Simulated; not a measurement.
**Na2TiSi4O11: what each run costs**

Cell: 36 atoms, space group I4/m, a = 8.563 Å, b = 8.563 Å, c = 8.563 Å, α = 102.44°, β = 102.44°, γ = 124.70°.

All runs are DFT with the program on 1 thread of Intel Xeon 6975P-C (Granite Rapids) (x86_64; 16 cores open to the job, memory cap 3.0 GiB, no GPU), a shared host.

**Question.** Rank the runs by wall time, shortest first.
A. relaxation of the ions, PBE, 420 eV, 4×4×4 k-points, smearing 0.02 eV
B. single point at relaxed positions, r2SCAN, 500 eV, 4×4×4 k-points, smearing 0.02 eV
C. single point, PBE, 420 eV, 4×4×4 k-points, smearing 0.02 eV

**Answer.** C (61 s, 1.3 GiB), B (1.8 min, 2.4 GiB), A (5.2 min, 1.4 GiB).
